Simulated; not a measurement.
The cell is COD entry 1524513, as deposited and not checked against the literature; nothing was relaxed.

An input for Sc2Co: DFT, PBE, all-electron LAPW, scalar-relativistic.

```yaml
crystal:
  lattice:
    - [-3.1885, 3.1885, 2.809]
    - [3.1885, -3.1885, 2.809]
    - [3.1885, 3.1885, -2.809]
  atoms:
    - { symbol: Sc, position: [0.6744, 0.1744, 0.8488] }
    - { symbol: Sc, position: [0.1744, 0.3256, 0.5] }
    - { symbol: Sc, position: [0.3256, 0.8256, 0.1512] }
    - { symbol: Sc, position: [0.8256, 0.6744, 0.5] }
    - { symbol: Co, position: [0.25, 0.25, 0.0], spin: 2.0 }
    - { symbol: Co, position: [0.75, 0.75, 0.0], spin: 2.0 }
magnetization:
  spin_polarized: true
kpoints:
  mp_grid: { grid: [7, 7, 6] }
  band_path:
    path:
      - [0.0, 0.0, 0.0]
      - [0.0, 0.0, 0.5]
      - [-0.5, 0.5, 0.5]
      - [0.0, 0.0, 0.0]
      - [0.4440307867, 0.4440307867, -0.4440307867]
      - [-0.4440307867, 0.5559692133, 0.4440307867]
      - [-0.5, 0.5, 0.5]
      - [0.0, 0.0, 0.5]
      - [0.25, 0.25, 0.25]
    npoints: 8
scf:
  occupations: { method: fermi_dirac, width: 0.03 }
hamiltonian:
  xc: pbe
  pseudopotentials: { kind: all_electron, lapw: { basis_error: 0.0005 } }
output:
  forces: true
  stress: true
  eigenvalues: true
  populations: true
  dos: { projected: true, de: 0.2, e_range: [-14, 8] }
```

Set-up and iterations as logged by the program (the results part is left out, to be predicted):

```
Warning: crystal.symmetry: narrowed to the stabiliser of the k-point mesh — unitary ops 16 → 4; excluded 12 operations that carry a point of the 7×7×6 mesh (shift [0, 0, 0]) off the mesh (the run samples exactly the mesh kpoints.mp_grid names, as under crystal.symmetry.detect: false, and its converged state has the mesh's symmetry, not the crystal's; ε∞, the Born charges and the force constants of a linear response (`dielectric:` by the response, `phonons.method: dfpt`) are averaged over those of the crystal's operations that the state keeps within a tolerance, where `mesh_tensors`, `unaveraged_element` or `gamma_mean_max_change_ev_ang2` stands beside them; a row that `dielectric.field_direction` solves alone is averaged likewise, with nothing beside; a Γ-centred mesh of equal divisions is mapped onto itself by every operation and keeps the whole group, as does a half-shifted one under kpoints.further_shifts: images)
Sc: projections on atomic orbitals take those of the free atom 1s2 2s2 2p6 3s2 3p6 3d1 4s2, of charge +0.00 (hamiltonian.pseudopotentials.projection_atoms)
Co: projections on atomic orbitals take those of the free atom 1s2 2s2 2p6 3s2 3p6 3d7 4s2, of charge +0.00 (hamiltonian.pseudopotentials.projection_atoms)
LAPW: plane waves up to 8.250 Å⁻¹, error target 5.0e-4 eV per atom; small_component_spin mean_spin; Sc in spheres of 1.359 Å, 17 of its electrons in bands, Dirac shells []; Co in spheres of 1.383 Å, 17 of its electrons in bands, Dirac shells []
Engine: dft
Pseudopotentials: kind: all_electron
Pseudopotential: Sc, LAPW, valence charge 17, Koelling and Harmon's equation, gaussian nucleus
Pseudopotential: Co, LAPW, valence charge 17, Koelling and Harmon's equation, gaussian nucleus
Functional definition: PBE
  parameter kappa = 0.804
  parameter beta = 0.06672455060314922
  exchange = pbe_x(kappa = kappa, mu = beta*pi^2/3)
  correlation = pbe_c(beta = beta)
Crystal: 6 atoms, lattice volume = 114.231 Å³
Basis set: ecut = 259.30102938206534 eV, 1067 PW (Γ), exchange–correlation at level 2
Bands: 64, of which v1, the nominal top of the filled ones, is band 51 counted from 1 (50 counted from 0)
Symmetry: 4 space group operations
k-points: 88 of 294
Non-local potential: Sc, projectors of the file, none
Non-local potential: Co, projectors of the file, none
Initial density: superposition of atomic densities (chi_scale 0.1, normalization cell)
Starting moments: Σ|m| = 4 μB on 2 of 6 sites
Initial wavefunctions: plane waves of lowest kinetic energy (no species holds an atomic orbital)
Functional: x = pbe(κ = 0.804, μ = 0.2195149727645171), c = pbe(β = 0.06672455060314922)
iter 1 solved again at ethr=9.48e-3 eV; its pass at ethr=1.00e-1 eV (dr2=9.67e0 eV) is discarded
SCF iter   1: F=—  HF=-159020.470381 eV  |F-HF|=—  |Δ(HF+E_count)|=         —  Δρ=5.12e-2 (↑1.96e-2 ↓5.12e-2)  dr2=9.66e0  dr2_m=9.38e-1  β_m=0.30  ethr=9.48e-3  ⟨swp⟩=2.0  Hψ=68464  notcnv=0
Mixer restart at iter 1: flushing history
SCF iter   2: F=—  HF=-159020.027203 eV  |F-HF|=—  |Δ(HF+E_count)|=   4.43e-1  Δρ=3.06e-2 (↑1.78e-2 ↓3.06e-2)  dr2=2.55e0  dr2_m=4.95e-1  β_m=0.48  ethr=9.47e-3  ⟨swp⟩=2.1  Hψ=34341  notcnv=0
SCF iter   3: F=—  HF=-159020.194197 eV  |F-HF|=—  |Δ(HF+E_count)|=   1.67e-1  Δρ=3.20e-2 (↑1.28e-2 ↓3.20e-2)  dr2=6.62e0  dr2_m=1.39e-1  β_m=0.41  ethr=2.50e-3  ⟨swp⟩=3.0  Hψ=35931  notcnv=0
iter 4 solved again at ethr=2.69e-5 eV; its pass at ethr=2.50e-3 eV (dr2=2.74e-2 eV) is discarded
SCF iter   4: F=—  HF=-159018.742695 eV  |F-HF|=—  |Δ(HF+E_count)|=    1.45e0  Δρ=3.96e-3 (↑3.96e-3 ↓2.30e-3)  dr2=2.74e-2  dr2_m=1.80e-3  β_m=0.59  ethr=2.69e-5  ⟨swp⟩=2.0  Hψ=59874  notcnv=0
SCF iter   5: F=—  HF=-159018.879465 eV  |F-HF|=—  |Δ(HF+E_count)|=         —  Δρ=1.46e-3 (↑1.46e-3 ↓1.35e-3)  dr2=2.47e-2  dr2_m=2.94e-4  β_m=0.69  ethr=2.69e-5  ⟨swp⟩=3.0  Hψ=39270  notcnv=0
the basis was enlarged: its passes take 1.6 MiB over the memory plan, 2 of 2 planned eigensolver slots
SCF iter   6: F=—  HF=-159018.878397 eV  |F-HF|=—  |Δ(HF+E_count)|=   1.07e-3  Δρ=6.00e-4 (↑6.00e-4 ↓5.77e-4)  dr2=1.99e-3  dr2_m=1.03e-4  β_m=0.82  ethr=2.42e-5  ⟨swp⟩=2.0  Hψ=34879  notcnv=0
SCF iter   7: F=—  HF=-159018.880481 eV  |F-HF|=—  |Δ(HF+E_count)|=   2.08e-3  Δρ=4.42e-4 (↑2.48e-4 ↓4.42e-4)  dr2=1.15e-3  dr2_m=3.83e-5  β_m=0.88  ethr=1.95e-6  ⟨swp⟩=3.0  Hψ=36022  notcnv=0
SCF iter   8: F=—  HF=-159018.880656 eV  |F-HF|=—  |Δ(HF+E_count)|=   1.75e-4  Δρ=3.27e-4 (↑2.51e-4 ↓3.27e-4)  dr2=1.05e-3  dr2_m=2.25e-5  β_m=0.73  ethr=1.13e-6  ⟨swp⟩=2.2  Hψ=34417  notcnv=0
SCF iter   9: F=—  HF=-159018.880503 eV  |F-HF|=—  |Δ(HF+E_count)|=   1.53e-4  Δρ=1.98e-4 (↑1.98e-4 ↓7.28e-5)  dr2=1.87e-4  dr2_m=1.07e-5  β_m=0.87  ethr=1.02e-6  ⟨swp⟩=2.1  Hψ=34385  notcnv=0
SCF iter  10: F=—  HF=-159018.880561 eV  |F-HF|=—  |Δ(HF+E_count)|=   5.82e-5  Δρ=1.04e-4 (↑1.04e-4 ↓7.43e-5)  dr2=1.00e-4  dr2_m=5.78e-7  β_m=0.87  ethr=1.83e-7  ⟨swp⟩=3.0  Hψ=36052  notcnv=0
SCF iter  11: F=—  HF=-159018.880554 eV  |F-HF|=—  |Δ(HF+E_count)|=   7.58e-6  Δρ=1.58e-5 (↑1.58e-5 ↓1.44e-5)  dr2=1.24e-6  dr2_m=5.17e-8  β_m=0.87  ethr=9.83e-8  ⟨swp⟩=2.1  Hψ=34396  notcnv=0
SCF iter  12: F=—  HF=-159018.880554 eV  |F-HF|=—  |Δ(HF+E_count)|=   2.79e-7  Δρ=8.61e-6 (↑7.00e-6 ↓8.61e-6)  dr2=4.41e-7  dr2_m=1.21e-8  β_m=0.94  ethr=1.21e-9  ⟨swp⟩=3.0  Hψ=35733  notcnv=0
SCF iter  13: F=—  HF=-159018.880554 eV  |F-HF|=—  |Δ(HF+E_count)|=   4.05e-9  Δρ=6.78e-6 (↑3.78e-6 ↓6.78e-6)  dr2=2.31e-7  dr2_m=6.83e-9  β_m=0.86  ethr=4.33e-10  ⟨swp⟩=3.0  Hψ=36354  notcnv=0
SCF iter  14: F=—  HF=-159018.880554 eV  |F-HF|=—  |Δ(HF+E_count)|=   5.24e-8  Δρ=2.12e-6 (↑1.18e-6 ↓2.12e-6)  dr2=1.78e-8  dr2_m=9.99e-10  β_m=0.93  ethr=2.26e-10  ⟨swp⟩=3.0  Hψ=35251  notcnv=0
SCF iter  15: F=—  HF=-159018.880554 eV  |F-HF|=—  |Δ(HF+E_count)|=   7.86e-9  Δρ=5.64e-7 (↑5.64e-7 ↓4.69e-7)  dr2=5.95e-10  dr2_m=1.81e-10  β_m=0.97  ethr=1.77e-11 (applied; sched 1.75e-11)  ⟨swp⟩=3.0  Hψ=36805  notcnv=0
SCF iter  16: F=—  HF=-159018.880554 eV  |F-HF|=—  |Δ(HF+E_count)|=   1.43e-9  Δρ=3.20e-7 (↑3.20e-7 ↓3.06e-7)  dr2=3.14e-10  dr2_m=6.87e-11  β_m=0.98  ethr=1.62e-11 (applied; sched 1.00e-12)  ⟨swp⟩=2.0  Hψ=34364  notcnv=0
SCF iter  17: F=—  HF=-159018.880554 eV  |F-HF|=—  |Δ(HF+E_count)|=  9.90e-10  Δρ=2.98e-7 (↑2.84e-7 ↓2.98e-7)  dr2=1.03e-9  dr2_m=2.49e-11  β_m=0.73  ethr=1.62e-11 (applied; sched 1.00e-12)  ⟨swp⟩=2.0  Hψ=34364  notcnv=0
SCF iter  18: F=-159018.880554 eV  HF=-159018.880554 eV  |F-HF|=2.94e-9  |Δ(HF+E_count)|=  2.62e-10  Δρ=2.65e-7 (↑2.65e-7 ↓2.47e-7)  dr2=6.48e-10  dr2_m=8.43e-12  ethr=1.62e-11 (applied; sched 1.00e-12)  ⟨swp⟩=2.0  Hψ=34364  notcnv=0
```

Q: What pressure will this run report?

A: -2.14 GPa (positive in compression).

Q: What moment will the cell end with?

A: 0.00 μB.

Q: How large will the largest force be?

A: 0.197 eV/Å.

Q: Is there a band gap?

A: none: bands cross the Fermi level, a metal.

Time and hardware: the run behind this (6 atoms in its input) took 7.2 min (wall time) on 2 threads (processor not recorded). The program was a development build.
